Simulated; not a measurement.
# TiSe2 (P-3m1): reference runs

Reference runs on TiSe2: the cell as given and a disturbed copy.

The COD entry that gives the cell may itself be a prediction, so a difference from it is no test against experiment.

Everything below comes from runs of the program. Logs are shortened: lines on timing, memory, paths and dates and some standing lists are left out, and cuts for length are marked.

### Step 1. The structure

Symmetry: P-3m1, No. 164, trigonal system. Conventional cell: a = 3.536 Å, b = 3.536 Å, c = 6.004 Å, α = 90.00°, β = 90.00°, γ = 120.00°. Se (site symmetry 3m) is surrounded by 3 Ti at 2.55 Å. Ti (site symmetry -3m) has 6 Se at 2.55 Å as nearest neighbours.

### Step 2. Single point, PBE

File input.yaml:

```yaml
crystal:
  lattice:
    - [3.536, 0.0, 0.0]
    - [-1.768, 3.0622658278, 0.0]
    - [0.0, 0.0, 6.004]
  atoms:
    - { symbol: Se, position: [0.6666666667, 0.3333333333, 0.7448] }
    - { symbol: Se, position: [0.3333333333, 0.6666666667, 0.2552] }
    - { symbol: Ti, position: [0.0, 0.0, 0.0] }
hamiltonian:
  xc: pbe
  pseudopotentials: { kind: paw }
kpoints:
  mp_grid: { grid: [9, 9, 5] }
scf:
  occupations: { method: fermi_dirac, width: 0.05 }
output:
  forces: true
  stress: true
  eigenvalues: true
  write_density: true
  write_potential: true
  elf: true
  volumetric_format: npy
```

Potentials or basis: built-in PAW.

On the command line:

```bash
$ dft run input.yaml --threads 2 --pin off --max-ram 5120MiB --backend cpu --events-out ev --progress --plain --runs-dir out
```

Output:

```text
Warning: RAYON_NUM_THREADS=2 ignored (pool sized by the plan → 2); use --threads N
Engine: dft, x86_64-unknown-linux-gnu
Pseudopotentials: kind: paw
Pseudopotential: Se, paw, valence charge 16, recommended cutoff 420 eV (normal), Se.paw
Pseudopotential: Ti, paw, valence charge 12, recommended cutoff 420 eV (normal), Ti.paw
Functional definition: PBE
  parameter kappa = 0.804
  parameter beta = 0.06672455060314922
  exchange = pbe_x(kappa = kappa, mu = beta*pi^2/3)
  correlation = pbe_c(beta = beta)
Crystal: 3 atoms, lattice volume = 65.012 Å³
Basis set: ecut = 420 eV, 1287 PW (Γ), exchange–correlation on 48×48×90 points (8 copies of the dense FFT grid, shifted against one another)
Bands: 27, of which v1, the nominal top of the filled ones, is band 22 counted from 1 (21 counted from 0)
Symmetry: 12 space group operations
Space group: P-3m1 (ITA 164), of the structure as read, at distance tolerance 4.0e-5 Å
k-points: 50 of 405
Non-local potential: Se, projectors of the file, l = 0: 2, l = 1: 2, l = 2: 3, l = 3: 1
Non-local potential: Ti, projectors of the file, l = 0: 3, l = 1: 2, l = 2: 3, l = 3: 1
PAW form: soft (Blöchl's): semilocal exchange-correlation on the pseudo side does not see the compensation charge
PAW one-centre angular grid: Se, 590 points (default); XC on 64 Gauss nodes
PAW one-centre angular grid: Ti, 590 points (default); XC on 64 Gauss nodes
Initial density: superposition of atomic densities (neutral atoms: chi_scale 0, normalization atom), corrected by the library's trained network
Initial wavefunctions: pseudopotential atomic-orbital guess
Functional: x = pbe(κ = 0.804, μ = 0.2195149727645171), c = pbe(β = 0.06672455060314922)
SCF iter   1: F=—  HF=-13441.177041 eV  |F-HF|=—  |Δ(HF+E_count)|=         —  Δρ=2.40e-3  dr2=8.02e-3  ethr=1.77e-3  ⟨swp⟩=5.7  Hψ=5041  notcnv=0
preconditioner: auto → LDOS  [metal: Δε(μ)=0.052 eV  Ē_g=7.188 eV  σ=0.050 eV  W_gap=0.25  n_scr=22 (ndim 8)  ℏωp=18.4 eV  f_vac=0.032  D(μ)=0.79/eV (n_scr^D=2)  β→1.0]
SCF iter   2: F=—  HF=-13441.180219 eV  |F-HF|=—  |Δ(HF+E_count)|=   3.18e-3  Δρ=4.36e-3  dr2=2.78e-2  ethr=1.82e-5  ⟨swp⟩=2.0  Hψ=2312  notcnv=0
SCF iter   3: F=—  HF=-13441.177281 eV  |F-HF|=—  |Δ(HF+E_count)|=   2.94e-3  Δρ=4.56e-4  dr2=2.33e-4  ethr=1.82e-5  ⟨swp⟩=2.0  Hψ=1895  notcnv=0
SCF iter   4: F=—  HF=-13441.177252 eV  |F-HF|=—  |Δ(HF+E_count)|=   2.81e-5  Δρ=3.60e-5  dr2=9.45e-7  ethr=5.29e-7  ⟨swp⟩=2.3  Hψ=1862  notcnv=0
SCF iter   5: F=—  HF=-13441.177253 eV  |F-HF|=—  |Δ(HF+E_count)|=   4.11e-7  Δρ=9.78e-6  dr2=7.54e-8  ethr=2.15e-9  ⟨swp⟩=2.0  Hψ=2397  notcnv=0
SCF iter   6: F=-13441.177253 eV  HF=-13441.177253 eV  |F-HF|=7.19e-9  |Δ(HF+E_count)|=   6.49e-8  Δρ=2.78e-6  dr2=8.39e-9  ethr=1.71e-10  ⟨swp⟩=7.3  Hψ=8161  notcnv=0
SCF 1 converged in 6 iterations: F = -13441.177253 eV  dr2 = 8.39e-9
  Residual-converged pass: ⟨swp⟩=1.0  Hψ=1550  notcnv=0  max |occ|·‖R‖ = 7.0e-9 eV (tolerance 1.0e-8 eV)  dr2=8.39e-9  dr2_onsite=4.10e-9  max |Δocc| = 3.7e-11
SCF converged after 6 iterations
Free energy (F): -13441.177253 eV
Harris-Foulkes:  -13441.177253 eV  (|F-HF|=7.19e-9)
Internal energy: -13441.170832 eV  (E = F + TS)
E sigma→0 (E₀):  -13441.174042 eV
Entropy (-TS):   -0.006421 eV (-2.140 meV/atom)
Fermi energy:    9.661215 eV
--- Per-component energies (eV) ---
  E_band       = -922.417128
  E_kinetic    = 509.530224
  E_local      = -5777.857379  (includes V_loc(G=0)·N_el)
  E_nonlocal   = -1185.037025
  E_hartree    = 2790.833737
  E_xc         = -307.019802
  E_vxc        = -319.811359  (∫ρ·V_xc dr)
  E_paw        = -4868.972690  (= ΣΔE_a)
  E_vpaw       = 269.091099  (= ΣTr[D̂ρ^β])
  E_aug_tail   = -0.001079  (compensation charges beyond the density's cutoff)
  E_ewald      = -4602.646816
  E_smearing   = -0.006421  (= −TS)
  E_closure    = -0.000000  (closes the sum)
  Σ components = -13441.177253   (vs F -13441.177253, Δ=0.00e0)
--- Forces (eV/Å), atoms counted from 1 ---
  atom   1  Se     0.00000000     0.00000000    -0.07188083
  atom   2  Se    -0.00000000    -0.00000000     0.07188083
  atom   3  Ti     0.00000000     0.00000000     0.00000000
  max |Σ_I F_I| component: 4.63e-18 eV/Å
--- Stress (GPa, compression-positive) ---
        1.058027       0.000000      -0.000000
        0.000000       1.058027      -0.000000
       -0.000000      -0.000000       2.242889
  P = ⅓ Tr σ = 1.4530 GPa (14.530 kbar)
--- Band table (eV; the first three rows and the last of 50) ---
  k-point 0: bands = ["-47.9263", "-37.6400", "-37.6400", "-37.6398", "-37.6398", "-37.6315", "-37.6315", "-37.6308", "-37.6308", "-37.6264", "-37.6259", "-24.1566", "-24.1451", "-24.1451", "-4.3032", "-2.8729", "4.3093", "7.3445", "7.3445", "9.8386", "10.1202", "10.1202", "10.1297", "10.1297", "10.3116", "12.9758", "12.9758"]
  k-point 1: bands = ["-47.9263", "-37.6401", "-37.6401", "-37.6397", "-37.6397", "-37.6314", "-37.6314", "-37.6309", "-37.6309", "-37.6264", "-37.6260", "-24.1566", "-24.1451", "-24.1451", "-4.2089", "-3.0310", "4.6806", "7.3631", "7.3631", "8.8396", "10.0476", "10.0476", "10.1189", "10.1189", "10.7016", "13.0888", "13.0888"]
  k-point 2: bands = ["-47.9263", "-37.6402", "-37.6402", "-37.6396", "-37.6396", "-37.6313", "-37.6313", "-37.6310", "-37.6310", "-37.6263", "-37.6261", "-24.1567", "-24.1451", "-24.1451", "-3.9769", "-3.3606", "5.5927", "7.3944", "7.3944", "7.4495", "9.9297", "9.9297", "10.1082", "10.1082", "10.8677", "13.2690", "13.2690"]
  k-point 49: bands = ["-47.9184", "-37.6396", "-37.6390", "-37.6390", "-37.6382", "-37.6315", "-37.6315", "-37.6313", "-37.6309", "-37.6252", "-37.6252", "-24.2066", "-24.2066", "-24.1337", "-2.5440", "-2.5440", "5.4083", "5.4083", "5.7751", "6.6367", "7.5365", "7.5365", "10.7716", "10.9503", "10.9503", "12.9753", "12.9753"]
```

It took 6.9 s on 2 threads of Intel Xeon at 2.70GHz, shared host; peak memory 0.42 GiB.

Results:

```yaml
Free_energy: -13441.1773 eV
Pressure: 1.5 GPa
Largest_force: 0.072 eV/Å
Band_gap_on_the_k_mesh: none (metal or under the smearing width)
```

Forces on the atoms (eV/Å):
```
Se   0.000  0.000 -0.072
Se   0.000  0.000  0.072
Ti   0.000  0.000  0.000
```

Levels at points of the mesh, in eV from the Fermi level:
```csv
k point,band 20,band 21,band 22,band 23,band 24,band 25
"(0.00, 0.00, 0.00)",0.18,0.46,0.46,0.47,0.47,0.65
```

Caveat: this functional lacks dispersion, which binds the layers, so the pressure and a relaxed spacing across them are unreliable.

### Step 3. Single point, PBE (atoms moved at random, drawn with an rms of 0.05 Å)

File input.yaml:

```yaml
crystal:
  lattice:
    - [3.536, 0.0, 0.0]
    - [-1.768, 3.0622658278, 0.0]
    - [0.0, 0.0, 6.004]
  atoms:
    - { symbol: Se, position: [0.679089, 0.337284, 0.743004] }
    - { symbol: Se, position: [0.334242, 0.672099, 0.255424] }
    - { symbol: Ti, position: [-0.002852, -0.021669, 0.004298] }
hamiltonian:
  xc: pbe
  pseudopotentials: { kind: paw }
kpoints:
  mp_grid: { grid: [9, 9, 5] }
scf:
  occupations: { method: fermi_dirac, width: 0.05 }
output:
  forces: true
  stress: true
  eigenvalues: true
```

Potentials or basis: built-in PAW.

On the command line:

```bash
$ dft run input.yaml --threads 2 --pin off --max-ram 5120MiB --backend cpu --events-out ev --progress --plain --runs-dir out
```

Output:

```text
Warning: RAYON_NUM_THREADS=2 ignored (pool sized by the plan → 2); use --threads N
[... 9 set-up lines as earlier in the session ...]
Crystal: 3 atoms, lattice volume = 65.012 Å³
[... 46 lines left out ...]
  atom   2  Se     0.17215723    -0.17002014     0.23811188
  atom   3  Ti    -0.08361424     0.28516206    -0.38667521
  max |Σ_I F_I| component: 3.46e-5 eV/Å
--- Stress (GPa, compression-positive) ---
        1.285009      -0.274379       0.920587
       -0.274379       0.904005      -0.164351
        0.920587      -0.164351       2.164733
  P = ⅓ Tr σ = 1.4512 GPa (14.512 kbar)
--- Band table (eV; the first three rows and the last of 203) ---
  k-point 0: bands = ["-47.9210", "-37.6733", "-37.6667", "-37.6602", "-37.6575", "-37.6512", "-37.6067", "-37.6029", "-37.5916", "-37.5906", "-37.5844", "-24.1513", "-24.1424", "-24.1385", "-4.2950", "-2.8653", "4.3102", "7.3523", "7.3878", "9.8100", "9.8467", "9.8895", "10.2828", "10.3934", "10.4917", "12.8920", "12.9861"]
  k-point 1: bands = ["-47.9210", "-37.6733", "-37.6667", "-37.6602", "-37.6575", "-37.6512", "-37.6067", "-37.6029", "-37.5916", "-37.5906", "-37.5844", "-24.1513", "-24.1424", "-24.1385", "-4.2002", "-3.0243", "4.6821", "7.3676", "7.4056", "8.8392", "9.8205", "9.8435", "10.3461", "10.3580", "10.7324", "13.0084", "13.0918"]
  k-point 2: bands = ["-47.9210", "-37.6733", "-37.6667", "-37.6602", "-37.6575", "-37.6512", "-37.6067", "-37.6029", "-37.5916", "-37.5906", "-37.5844", "-24.1513", "-24.1424", "-24.1385", "-3.9653", "-3.3572", "5.5993", "7.2794", "7.4165", "7.5939", "9.7447", "9.7699", "10.2868", "10.3107", "10.8850", "13.1936", "13.2641"]
  k-point 202: bands = ["-47.9145", "-37.6729", "-37.6658", "-37.6602", "-37.6575", "-37.6502", "-37.6064", "-37.6014", "-37.5916", "-37.5907", "-37.5839", "-24.2188", "-24.1631", "-24.1317", "-3.0033", "-2.5302", "4.9441", "5.5587", "6.6077", "7.1489", "7.8306", "8.2857", "10.1102", "11.0849", "11.4571", "12.2638", "12.9790"]
```

Wall time 21 s (2 threads of Intel Xeon at 2.70GHz, shared host); peak memory 0.56 GiB.

What came out:

```
Free energy            : -13441.1567 eV
Pressure               : 1.5 GPa
Largest force          : 0.488 eV/Å
Band gap on the k mesh : none (metal or under the smearing width)
```

Forces in eV/Å, atoms in the order of the input:
```
Se  -0.089 -0.115  0.149
Se   0.172 -0.170  0.238
Ti  -0.084  0.285 -0.387
```

Stress tensor (GPa, compression positive):
```
 1.29 -0.27  0.92
-0.27  0.90 -0.16
 0.92 -0.16  2.16
```
